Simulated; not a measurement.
# TiB: one cell under several functionals

How much do pressure and electronic structure of TiB hang on the functional? The cell is held and solved under LDA, PBEsol, r²SCAN. Some runs scale the volume too.

Program: an electronic-structure code. Level of theory: DFT, scalar-relativistic, functionals as named in each step. These are calculated values, not measurements.

## (1) The system as given

The structure is cubic, space group F-43m (No. 216). Conventional cell: a = 4.202 Å, b = 4.202 Å, c = 4.202 Å, α = 90.00°, β = 90.00°, γ = 90.00°. Ti (site symmetry -43m) has 4 B at 1.82 Å as nearest neighbours. B (site symmetry -43m) has 4 Ti at 1.82 Å as nearest neighbours.

As a file:

```xyz
2
Lattice="0.0000 2.1010 2.1010 2.1010 0.0000 2.1010 2.1010 2.1010 0.0000" Properties=species:S:1:pos:R:3 pbc="T T T"
Ti    3.1515    3.1515    3.1515
B     0.0000    0.0000    0.0000
```

Atoms are numbered in the order of the input: Ti1, B2.

## (2) LDA, LAPW

input.yaml

```yaml
crystal:
  lattice:
    - [0.0, 2.101, 2.101]
    - [2.101, 0.0, 2.101]
    - [2.101, 2.101, 0.0]
  atoms:
    - { symbol: Ti, position: [0.75, 0.75, 0.75] }
    - { symbol: B, position: [0.0, 0.0, 0.0] }
kpoints:
  mp_grid: { grid: [13, 13, 13] }
  band_path:
    path:
      - [0.0, 0.0, 0.0]
      - [-0.5, -0.5, 0.0]
      - [-0.375, -0.375, 0.25]
      - [-0.375, 0.0, 0.375]
      - [0.0, 0.0, 0.0]
      - [0.0, 0.0, 0.5]
      - [-0.5, -0.25, 0.25]
      - [-0.5, -0.5, 0.0]
    npoints: 5
scf:
  occupations: { method: fermi_dirac, width: 0.05 }
hamiltonian:
  xc: lda
  pseudopotentials: { kind: all_electron, lapw: { basis_error: 0.00025 } }
output:
  forces: true
  stress: true
  eigenvalues: true
```

Log (excerpt; [...] marks lines left out):

```text
LAPW: plane waves up to 11.181 Å⁻¹, error target 2.5e-4 eV per atom; small_component_spin mean_spin; B in spheres of 0.776 Å, 5 of its electrons in bands, Dirac shells []; Ti in spheres of 1.044 Å, 20 of its electrons in bands, Dirac shells []
[...]
Pseudopotentials: kind: all_electron
Pseudopotential: Ti, LAPW, valence charge 20, Koelling and Harmon's equation, gaussian nucleus
Pseudopotential: B, LAPW, valence charge 5, Koelling and Harmon's equation, gaussian nucleus
Functional definition: SPW92
[...]
Crystal: 2 atoms, lattice volume = 18.548 Å³
Basis set: ecut = 476.31664179225805 eV, 411 PW (Γ), exchange–correlation at level 2
Bands: 17, of which v1, the nominal top of the filled ones, is band 13 counted from 1 (12 counted from 0)
Symmetry: 24 space group operations
Space group: F-43m (ITA 216), of the structure as read, at distance tolerance 2.6e-5 Å
k-points: 84 of 2197 (time reversal used)
[...]
SCF iter   1: F=—  HF=-23851.671116 eV  |F-HF|=—  |Δ(HF+E_count)|=         —  Δρ=1.39e-1  dr2=4.12e0  ethr=1.65e-2  ⟨swp⟩=2.0  Hψ=9565  notcnv=0
[...]
the basis was enlarged: its passes take 461.8 KiB over the memory plan, 1 of 1 planned eigensolver slots
[...]
SCF iter   7: F=-23850.166309 eV  HF=-23850.166309 eV  |F-HF|=2.04e-9  |Δ(HF+E_count)|=   1.69e-7  Δρ=7.48e-6  dr2=6.03e-9  ethr=4.28e-9  ⟨swp⟩=2.0  Hψ=4004  notcnv=0
[...]
NSCF: frozen V_eff on 36 k-points
SCF converged after 7 iterations
Free energy (F): -23850.166309 eV
[...]
E sigma→0 (E₀):  -23850.162577 eV
Entropy (-TS):   -0.007463 eV (-3.731 meV/atom)
Fermi energy:    15.481075 eV
[...]
--- Forces (eV/Å), atoms counted from 1 ---
  atom   1  Ti     0.00000000    -0.00000000     0.00000000
  atom   2  B     -0.00000000     0.00000000     0.00000000
[...]
--- Stress (GPa, compression-positive) ---
      105.565987       0.000000       0.000000
        0.000000     105.565987      -0.000000
        0.000000      -0.000000     105.565987
  P = ⅓ Tr σ = 105.5660 GPa (1055.660 kbar)
--- Band table (eV; the first three rows and the last of 84) ---
  k-point 0: bands = ["-511.0141", "-419.4860", "-419.4860", "-419.4860", "-153.3500", "-38.7325", "-15.1649", "-15.1649", "-15.1649", "6.7410", "13.5666", "13.5666", "13.5666", "18.7399", "18.7399", "27.8938", "28.2602"]
[...]
```

It took 16 s on 1 thread, shared host.

Read from it: pressure 105.57 GPa; no gap.

## (3) LDA, PAW

input.yaml: that of step 2 with these lines changed.

```diff
@@ -25,3 +25,3 @@
   xc: lda
-  pseudopotentials: { kind: all_electron, lapw: { basis_error: 0.00025 } }
+  pseudopotentials: { kind: paw }
 output:
@@ -30 +30,2 @@
   eigenvalues: true
+  efg: { contact_densities: true }
```

Log (excerpt; [...] marks lines left out):

```text
[...]
Pseudopotentials: kind: paw
Pseudopotential: Ti, paw, valence charge 12, recommended cutoff 420 eV (normal)
Pseudopotential: B, paw, valence charge 3, recommended cutoff 420 eV (normal)
Functional definition: SPW92
[...]
Crystal: 2 atoms, lattice volume = 18.548 Å³
Basis set: ecut = 420 eV, 339 PW (Γ)
Bands: 12, of which v1, the nominal top of the filled ones, is band 8 counted from 1 (7 counted from 0)
Symmetry: 24 space group operations
Space group: F-43m (ITA 216), of the structure as read, at distance tolerance 2.6e-5 Å
k-points: 84 of 2197 (time reversal used)
[...]
SCF iter   1: F=—  HF=-2596.104121 eV  |F-HF|=—  |Δ(HF+E_count)|=         —  Δρ=1.10e-2  dr2=2.15e-2  ethr=1.77e-3  ⟨swp⟩=4.7  Hψ=4968  notcnv=0
[...]
Fermi energy:    14.953773 eV
[...]
--- Forces (eV/Å), atoms counted from 1 ---
  atom   1  Ti     0.00000000    -0.00000000     0.00000000
  atom   2  B     -0.00000000     0.00000000    -0.00000000
[...]
--- Stress (GPa, compression-positive) ---
      105.293475      -0.000000      -0.000000
        0.000000     105.293475       0.000000
       -0.000000       0.000000     105.293475
  P = ⅓ Tr σ = 105.2935 GPa (1052.935 kbar)
--- PAW observables at the nuclei: V_zz in 10²¹ V/m², potentials from the cell's mean, atoms counted from 1 ---
  atom   1  Ti V_zz =    -0.000000   η = 0.0000   by run symmetry: forbidden
            electrostatic potential = -2535.766512 V   contact ρ = 56427.503992 e/Å³
  atom   2  B  V_zz =    -0.000000   η = 0.0000   by run symmetry: forbidden
            electrostatic potential = -335.151364 V   contact ρ = 480.854005 e/Å³
--- Band table (eV; the first three rows and the last of 84) ---
  k-point 0: bands = ["-39.2712", "-15.6986", "-15.6986", "-15.6986", "6.2151", "13.0408", "13.0408", "13.0408", "18.2114", "18.2114", "27.3624", "27.7325"]
[...]
```

Wall time 3.3 s (1 thread, shared host).

Read from it: pressure 105.29 GPa; no gap.

## (4) PBEsol, LAPW

input.yaml: that of step 3 with these lines changed.

```diff
@@ -24,4 +24,4 @@
 hamiltonian:
-  xc: lda
-  pseudopotentials: { kind: paw }
+  xc: pbesol
+  pseudopotentials: { kind: all_electron, lapw: { basis_error: 0.00025 } }
 output:
@@ -30,2 +30 @@
   eigenvalues: true
-  efg: { contact_densities: true }
```

Log (excerpt; [...] marks lines left out):

```text
LAPW: plane waves up to 11.162 Å⁻¹, error target 2.5e-4 eV per atom; small_component_spin mean_spin; B in spheres of 0.774 Å, 5 of its electrons in bands, Dirac shells []; Ti in spheres of 1.045 Å, 20 of its electrons in bands, Dirac shells []
[...]
Pseudopotentials: kind: all_electron
Pseudopotential: Ti, LAPW, valence charge 20, Koelling and Harmon's equation, gaussian nucleus
Pseudopotential: B, LAPW, valence charge 5, Koelling and Harmon's equation, gaussian nucleus
Functional definition: PBEsol
[...]
Crystal: 2 atoms, lattice volume = 18.548 Å³
Basis set: ecut = 474.6831362106725 eV, 411 PW (Γ), exchange–correlation at level 2
Bands: 17, of which v1, the nominal top of the filled ones, is band 13 counted from 1 (12 counted from 0)
Symmetry: 24 space group operations
Space group: F-43m (ITA 216), of the structure as read, at distance tolerance 2.6e-5 Å
[...]
SCF iter   7: F=-23876.256465 eV  HF=-23876.256465 eV  |F-HF|=6.91e-9  |Δ(HF+E_count)|=   3.02e-7  Δρ=8.42e-6  dr2=1.06e-8  ethr=5.09e-9  ⟨swp⟩=2.1  Hψ=4011  notcnv=0
[...]
NSCF: frozen V_eff on 36 k-points
SCF converged after 7 iterations
Free energy (F): -23876.256465 eV
[...]
E sigma→0 (E₀):  -23876.252850 eV
Entropy (-TS):   -0.007229 eV (-3.614 meV/atom)
Fermi energy:    15.663051 eV
[...]
--- Forces (eV/Å), atoms counted from 1 ---
  atom   1  Ti     0.00000000    -0.00000000     0.00000000
  atom   2  B     -0.00000000     0.00000000     0.00000000
[...]
--- Stress (GPa, compression-positive) ---
      112.403065       0.000000       0.000000
        0.000000     112.403065      -0.000000
        0.000000      -0.000000     112.403065
  P = ⅓ Tr σ = 112.4031 GPa (1124.031 kbar)
--- Band table (eV; the first three rows and the last of 84) ---
  k-point 0: bands = ["-511.7778", "-419.4344", "-419.4344", "-419.4344", "-154.2489", "-38.8557", "-15.0971", "-15.0971", "-15.0971", "6.7882", "13.7632", "13.7632", "13.7632", "18.9688", "18.9688", "27.9668", "28.4919"]
[...]
```

Run time: 14 s. Hardware: 1 thread, shared host.

Read from it: pressure 112.40 GPa; no gap.

## (5) PBEsol, PAW

input.yaml: that of step 4 with these lines changed.

```diff
@@ -25,3 +25,3 @@
   xc: pbesol
-  pseudopotentials: { kind: all_electron, lapw: { basis_error: 0.00025 } }
+  pseudopotentials: { kind: paw }
 output:
@@ -30 +30,2 @@
   eigenvalues: true
+  efg: { contact_densities: true }
```

Log (excerpt; [...] marks lines left out):

```text
[...]
Pseudopotentials: kind: paw
Pseudopotential: Ti, paw, valence charge 12, recommended cutoff 420 eV (normal)
Pseudopotential: B, paw, valence charge 3, recommended cutoff 420 eV (normal)
Functional definition: PBEsol
[...]
Crystal: 2 atoms, lattice volume = 18.548 Å³
Basis set: ecut = 420 eV, 339 PW (Γ), exchange–correlation on 40×40×40 points (8 copies of the dense FFT grid, shifted against one another)
Bands: 12, of which v1, the nominal top of the filled ones, is band 8 counted from 1 (7 counted from 0)
Symmetry: 24 space group operations
Space group: F-43m (ITA 216), of the structure as read, at distance tolerance 2.6e-5 Å
k-points: 84 of 2197 (time reversal used)
[...]
SCF iter   1: F=—  HF=-2622.304099 eV  |F-HF|=—  |Δ(HF+E_count)|=         —  Δρ=1.10e-2  dr2=2.22e-2  ethr=1.77e-3  ⟨swp⟩=4.7  Hψ=4973  notcnv=0
[...]
Fermi energy:    15.139698 eV
[...]
--- Forces (eV/Å), atoms counted from 1 ---
  atom   1  Ti     0.00000000    -0.00000000    -0.00000000
  atom   2  B     -0.00000000     0.00000000    -0.00000000
[...]
--- Stress (GPa, compression-positive) ---
      112.398697       0.000000      -0.000000
        0.000000     112.398697       0.000000
       -0.000000       0.000000     112.398697
  P = ⅓ Tr σ = 112.3987 GPa (1123.987 kbar)
--- PAW observables at the nuclei: V_zz in 10²¹ V/m², potentials from the cell's mean, atoms counted from 1 ---
  atom   1  Ti V_zz =    -0.000000   η = 0.0000   by run symmetry: forbidden
            electrostatic potential = -2535.699151 V   contact ρ = 56646.699582 e/Å³
  atom   2  B  V_zz =    +0.000000   η = 0.0000   by run symmetry: forbidden
            electrostatic potential = -334.959306 V   contact ρ = 486.897661 e/Å³
--- Band table (eV; the first three rows and the last of 84) ---
  k-point 0: bands = ["-39.3811", "-15.6201", "-15.6201", "-15.6201", "6.2681", "13.2410", "13.2410", "13.2410", "18.4443", "18.4443", "27.4363", "27.9659"]
[...]
```

It took 3.6 s on 1 thread, shared host.

Result: pressure 112.40 GPa; no gap.

## (6) r²SCAN, LAPW

input.yaml: that of step 5 with these lines changed.

```diff
@@ -24,4 +24,4 @@
 hamiltonian:
-  xc: pbesol
-  pseudopotentials: { kind: paw }
+  xc: r2scan
+  pseudopotentials: { kind: all_electron, lapw: { basis_error: 0.00025 } }
 output:
@@ -30,2 +30 @@
   eigenvalues: true
-  efg: { contact_densities: true }
```

Log (excerpt; [...] marks lines left out):

```text
LAPW: plane waves up to 11.150 Å⁻¹, error target 2.5e-4 eV per atom; small_component_spin mean_spin; B in spheres of 0.775 Å, 5 of its electrons in bands, Dirac shells []; Ti in spheres of 1.045 Å, 20 of its electrons in bands, Dirac shells []
[...]
Pseudopotentials: kind: all_electron
Pseudopotential: Ti, LAPW, valence charge 20, Koelling and Harmon's equation, gaussian nucleus
Pseudopotential: B, LAPW, valence charge 5, Koelling and Harmon's equation, gaussian nucleus
Functional definition: r2SCAN
[...]
Crystal: 2 atoms, lattice volume = 18.548 Å³
Basis set: ecut = 473.6506872515278 eV, 411 PW (Γ), exchange–correlation at level 3
Bands: 17, of which v1, the nominal top of the filled ones, is band 13 counted from 1 (12 counted from 0)
Symmetry: 24 space group operations
Space group: F-43m (ITA 216), of the structure as read, at distance tolerance 2.6e-5 Å
[...]
the run goes on from the SCF that solved its state again
NSCF: frozen V_eff on 36 k-points
SCF converged after 9 iterations
Free energy (F): -23911.000168 eV
[...]
E sigma→0 (E₀):  -23910.996341 eV
Entropy (-TS):   -0.007654 eV (-3.827 meV/atom)
Fermi energy:    15.793892 eV
[...]
--- Forces (eV/Å), atoms counted from 1 ---
  atom   1  Ti     0.00000000    -0.00000000     0.00000000
  atom   2  B     -0.00000000     0.00000000    -0.00000000
[...]
--- Stress (GPa, compression-positive) ---
      121.120937       0.000000       0.000000
        0.000000     121.120937      -0.000000
        0.000000      -0.000000     121.120937
  P = ⅓ Tr σ = 121.1209 GPa (1211.209 kbar)
--- Band table (eV; the first three rows and the last of 84) ---
  k-point 0: bands = ["-519.9518", "-424.7443", "-424.7443", "-424.7443", "-158.2298", "-41.2553", "-16.3348", "-16.3348", "-16.3348", "6.3006", "13.7356", "13.7356", "13.7356", "19.4428", "19.4428", "28.7336", "29.2322"]
[...]
```

Run time: 32 s. Hardware: 1 thread, shared host.

Read from it: pressure 121.12 GPa; no gap.

## (7) r²SCAN, PAW

input.yaml: that of step 6 with these lines changed.

```diff
@@ -25,3 +25,3 @@
   xc: r2scan
-  pseudopotentials: { kind: all_electron, lapw: { basis_error: 0.00025 } }
+  pseudopotentials: { kind: paw }
 output:
@@ -30 +30,2 @@
   eigenvalues: true
+  efg: { contact_densities: true }
```

Log (excerpt; [...] marks lines left out):

```text
[...]
Pseudopotentials: kind: paw
Pseudopotential: Ti, paw, valence charge 12, recommended cutoff 500 eV (meta_gga)
Pseudopotential: B, paw, valence charge 3, recommended cutoff 500 eV (meta_gga)
Functional definition: r2SCAN
[...]
Crystal: 2 atoms, lattice volume = 18.548 Å³
Basis set: ecut = 500 eV, 459 PW (Γ), exchange–correlation on 96×96×96 points (64 copies of the dense FFT grid, shifted against one another)
Bands: 12, of which v1, the nominal top of the filled ones, is band 8 counted from 1 (7 counted from 0)
Symmetry: 24 space group operations
Space group: F-43m (ITA 216), of the structure as read, at distance tolerance 2.6e-5 Å
k-points: 84 of 2197 (time reversal used)
[...]
SCF iter   1: F=—  HF=-2656.345436 eV  |F-HF|=—  |Δ(HF+E_count)|=         —  Δρ=9.38e-3  dr2=6.27e-3  dr2_τ=2.54e-1  ethr=1.77e-3  ⟨swp⟩=5.0  Hψ=5036  notcnv=0
[...]
Fermi energy:    15.268847 eV
[...]
--- Forces (eV/Å), atoms counted from 1 ---
  atom   1  Ti     0.00000000    -0.00000000     0.00000000
  atom   2  B     -0.00000000    -0.00000000     0.00000000
[...]
--- Stress (GPa, compression-positive) ---
      121.099755       0.000000      -0.000000
       -0.000000     121.099755       0.000000
       -0.000000       0.000000     121.099755
  P = ⅓ Tr σ = 121.0998 GPa (1210.998 kbar)
--- PAW observables at the nuclei: V_zz in 10²¹ V/m², potentials from the cell's mean, atoms counted from 1 ---
  atom   1  Ti V_zz =    +0.000000   η = 0.0000   by run symmetry: forbidden
            electrostatic potential = -2535.319823 V   contact ρ = 56730.130282 e/Å³
  atom   2  B  V_zz =    -0.000000   η = 0.0000   by run symmetry: forbidden
            electrostatic potential = -335.125066 V   contact ρ = 490.331652 e/Å³
--- Band table (eV; the first three rows and the last of 84) ---
  k-point 0: bands = ["-41.7727", "-16.8550", "-16.8550", "-16.8550", "5.7767", "13.2091", "13.2091", "13.2091", "18.9169", "18.9169", "28.2026", "28.7053"]
[...]
```

It took 4.2 s on 1 thread, shared host.

Result: pressure 121.10 GPa; no gap.

## (8) r²SCAN, LAPW, volume × 0.96

input.yaml

```yaml
crystal:
  lattice:
    - [0.0, 2.0726046273, 2.0726046273]
    - [2.0726046273, 0.0, 2.0726046273]
    - [2.0726046273, 2.0726046273, 0.0]
  atoms:
    - { symbol: Ti, position: [0.75, 0.75, 0.75] }
    - { symbol: B, position: [0.0, 0.0, 0.0] }
kpoints:
  mp_grid: { grid: [13, 13, 13] }
scf:
  occupations: { method: fermi_dirac, width: 0.05 }
hamiltonian:
  xc: r2scan
  pseudopotentials: { kind: all_electron, lapw: { basis_error: 0.00025 } }
output:
  forces: true
  stress: true
  eigenvalues: true
```

Log (excerpt; [...] marks lines left out):

```text
LAPW: plane waves up to 11.311 Å⁻¹, error target 2.5e-4 eV per atom; small_component_spin mean_spin; B in spheres of 0.765 Å, 5 of its electrons in bands, Dirac shells []; Ti in spheres of 1.030 Å, 20 of its electrons in bands, Dirac shells []
[...]
Pseudopotentials: kind: all_electron
Pseudopotential: Ti, LAPW, valence charge 20, Koelling and Harmon's equation, gaussian nucleus
Pseudopotential: B, LAPW, valence charge 5, Koelling and Harmon's equation, gaussian nucleus
Functional definition: r2SCAN
[...]
Crystal: 2 atoms, lattice volume = 17.807 Å³
Basis set: ecut = 487.4369698877317 eV, 411 PW (Γ), exchange–correlation at level 3
Bands: 17, of which v1, the nominal top of the filled ones, is band 13 counted from 1 (12 counted from 0)
Symmetry: 24 space group operations
Space group: F-43m (ITA 216), of the structure as read, at distance tolerance 2.6e-5 Å
[...]
the run goes on from the SCF that solved its state again
SCF converged after 9 iterations
Free energy (F): -23910.396258 eV
[...]
E sigma→0 (E₀):  -23910.392490 eV
Entropy (-TS):   -0.007535 eV (-3.768 meV/atom)
Fermi energy:    16.542774 eV
[...]
--- Forces (eV/Å), atoms counted from 1 ---
  atom   1  Ti     0.00000000    -0.00000000     0.00000000
  atom   2  B     -0.00000000     0.00000000     0.00000000
[...]
--- Stress (GPa, compression-positive) ---
      140.144189       0.000000       0.000000
        0.000000     140.144189      -0.000000
        0.000000      -0.000000     140.144189
  P = ⅓ Tr σ = 140.1442 GPa (1401.442 kbar)
--- Band table (eV; the first three rows and the last of 84) ---
  k-point 0: bands = ["-518.9810", "-423.7743", "-423.7743", "-423.7743", "-157.4931", "-40.4216", "-15.4694", "-15.4694", "-15.4694", "6.9936", "14.3631", "14.3631", "14.3631", "20.2848", "20.2848", "29.8881", "30.3792"]
[...]
```

Run time: 35 s. Hardware: 1 thread, shared host.

Result: pressure 140.14 GPa; no gap.

## (9) r²SCAN, PAW, volume × 0.96

input.yaml: that of step 8 with these lines changed.

```diff
@@ -14,3 +14,3 @@
   xc: r2scan
-  pseudopotentials: { kind: all_electron, lapw: { basis_error: 0.00025 } }
+  pseudopotentials: { kind: paw }
 output:
@@ -19 +19,2 @@
   eigenvalues: true
+  efg: { contact_densities: true }
```

Log (excerpt; [...] marks lines left out):

```text
[...]
Pseudopotentials: kind: paw
Pseudopotential: Ti, paw, valence charge 12, recommended cutoff 500 eV (meta_gga)
Pseudopotential: B, paw, valence charge 3, recommended cutoff 500 eV (meta_gga)
Functional definition: r2SCAN
[...]
Crystal: 2 atoms, lattice volume = 17.807 Å³
Basis set: ecut = 500 eV, 459 PW (Γ), exchange–correlation on 96×96×96 points (64 copies of the dense FFT grid, shifted against one another)
Bands: 12, of which v1, the nominal top of the filled ones, is band 8 counted from 1 (7 counted from 0)
Symmetry: 24 space group operations
Space group: F-43m (ITA 216), of the structure as read, at distance tolerance 2.6e-5 Å
k-points: 84 of 2197 (time reversal used)
[...]
SCF iter   1: F=—  HF=-2655.732842 eV  |F-HF|=—  |Δ(HF+E_count)|=         —  Δρ=1.01e-2  dr2=8.20e-3  dr2_τ=2.79e-1  ethr=1.77e-3  ⟨swp⟩=5.2  Hψ=5056  notcnv=0
[...]
Fermi energy:    15.994038 eV
[...]
--- Forces (eV/Å), atoms counted from 1 ---
  atom   1  Ti     0.00000000    -0.00000000    -0.00000000
  atom   2  B     -0.00000000     0.00000000    -0.00000000
[...]
--- Stress (GPa, compression-positive) ---
      140.109234       0.000000      -0.000000
        0.000000     140.109234       0.000000
       -0.000000       0.000000     140.109234
  P = ⅓ Tr σ = 140.1092 GPa (1401.092 kbar)
--- PAW observables at the nuclei: V_zz in 10²¹ V/m², potentials from the cell's mean, atoms counted from 1 ---
  atom   1  Ti V_zz =    +0.000000   η = 0.0000   by run symmetry: forbidden
            electrostatic potential = -2536.271664 V   contact ρ = 56730.476685 e/Å³
  atom   2  B  V_zz =    +0.000000   η = 0.0000   by run symmetry: forbidden
            electrostatic potential = -335.944310 V   contact ρ = 490.547510 e/Å³
--- Band table (eV; the first three rows and the last of 84) ---
  k-point 0: bands = ["-40.9633", "-16.0136", "-16.0136", "-16.0136", "6.4460", "13.8127", "13.8127", "13.8127", "19.7349", "19.7349", "29.3328", "29.8281"]
[...]
```

It took 4.2 s on 1 thread, shared host.

In short: pressure 140.11 GPa; no gap.

## (10) Comparison

```
                        run  pressure (GPa)  SCF cycles, all passes
                  LDA, LAPW          105.57                       7
                   LDA, PAW          105.29                       6
               PBEsol, LAPW          112.40                       7
                PBEsol, PAW          112.40                       6
               r²SCAN, LAPW          121.12                       9
                r²SCAN, PAW          121.10                       6
r²SCAN, LAPW, volume × 0.96          140.14                       9
 r²SCAN, PAW, volume × 0.96          140.11                       7
```

## (11) Outcome

```
                             quantity       value
                 pressure, LDA (LAPW)  105.57 GPa
              pressure, PBEsol (LAPW)  112.40 GPa
              pressure, r²SCAN (LAPW)  121.12 GPa
pressure, r²SCAN, LAPW, volume × 0.96  140.14 GPa
```

What this shows: At the same cell the pressure rises in the order LDA (105.6 GPa) < PBEsol (112.4 GPa) < r²SCAN (121.1 GPa) (LAPW): the lower it is, the smaller the cell that the functional wants. Over the pairs set side by side here (LDA, PBEsol, r²SCAN, r²SCAN), PAW stays within 0.27 GPa of LAPW.
